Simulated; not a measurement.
Computed with an electronic-structure code, DFT, PBE, PAW with the program's default frozen-core files, scalar-relativistic.

Each compound is held at the geometry listed; prototypes and MP cells needn't be known phases (conventional cell, sites, settings):

LaOs2: Fd-3m, a = 7.74 Å, b = 7.74 Å, c = 7.74 Å, α = 90.00°, β = 90.00°, γ = 90.00°; La 8a (0.500 0.000 0.500), Os 16d (0.125 0.625 0.125); COD 1537874, reported; 7×7×7 k mesh, smearing 0.03 eV, no spin
LaRu2: Fd-3m, a = 7.71 Å, b = 7.71 Å, c = 7.71 Å, α = 90.00°, β = 90.00°, γ = 90.00°; La 8a (0.500 0.000 0.500), Ru 16d (0.125 0.625 0.125); COD 1523459, reported; 7×7×7 k mesh, smearing 0.08 eV, no spin
LaB2Ir3: P6/mmm, a = 5.54 Å, b = 5.54 Å, c = 3.12 Å, α = 90.00°, β = 90.00°, γ = 120.00°; La 1a (0.000 0.000 0.000), B 2c (0.333 0.667 0.000), Ir 3g (0.500 0.000 0.500); COD 1510723, reported; 7×7×10 k mesh, smearing 0.05 eV, no spin
LaCo5: P6/mmm, a = 5.11 Å, b = 5.11 Å, c = 3.97 Å, α = 90.00°, β = 90.00°, γ = 120.00°; La 1a (0.000 0.000 0.000), Co 2c (0.333 0.667 0.000), Co 3g (0.500 0.000 0.500); COD 1524765, reported; 7×7×8 k mesh, smearing 0.08 eV, cell moment 7.1 μB from parallel starts
LaNi2: Fd-3m, a = 7.31 Å, b = 7.31 Å, c = 7.31 Å, α = 90.00°, β = 90.00°, γ = 90.00°; La 8a (0.500 0.000 0.500), Ni 16d (0.125 0.625 0.125); COD 4031684, reported; 7×7×7 k mesh, smearing 0.03 eV, cell moment 0.0 μB from parallel starts
LaPt2: Fd-3m, a = 7.77 Å, b = 7.77 Å, c = 7.77 Å, α = 90.00°, β = 90.00°, γ = 90.00°; La 8a (0.500 0.000 0.500), Pt 16d (0.125 0.625 0.125); COD 2310886, reported; 8×8×8 k mesh, smearing 0.05 eV, no spin
LaPt5: P6/mmm, a = 5.39 Å, b = 5.39 Å, c = 4.39 Å, α = 90.00°, β = 90.00°, γ = 120.00°; La 1a (0.000 0.000 0.000), Pt 2c (0.333 0.667 0.000), Pt 3g (0.500 0.000 0.500); COD 1523073, reported; 8×8×8 k mesh, smearing 0.08 eV, no spin

Semilocal functionals give too small gaps and can close them; gaps under 0.4 eV may also close off the mesh.

No spin–orbit coupling, which matters for the heavy atoms here.

The table gives the Bader charge on La.

```csv
compound,charge,gap
LaOs2 (Fd-3m),+1.33 e,none
LaRu2 (Fd-3m),+1.23 e,none
LaB2Ir3 (P6/mmm),+1.49 e,none
LaCo5 (P6/mmm),+1.32 e,none
LaNi2 (Fd-3m),?,none
LaPt2 (Fd-3m),?,none
LaPt5 (P6/mmm),+1.71 e,none
```

Fill in "charge" for the row "LaNi2 (Fd-3m)".

+1.05 e.

What belongs in the row "LaPt2 (Fd-3m)", column "charge"?

+1.44 e.

Timing: 7 timed runs behind this (inputs of 6 atoms) took 22 to 68 s of wall time each (median 29 s), on 2 threads of Intel Xeon Platinum 8259CL (Skylake/Cascade Lake), where recorded. Some hosts were shared, so the times are rough. The program was a development build.
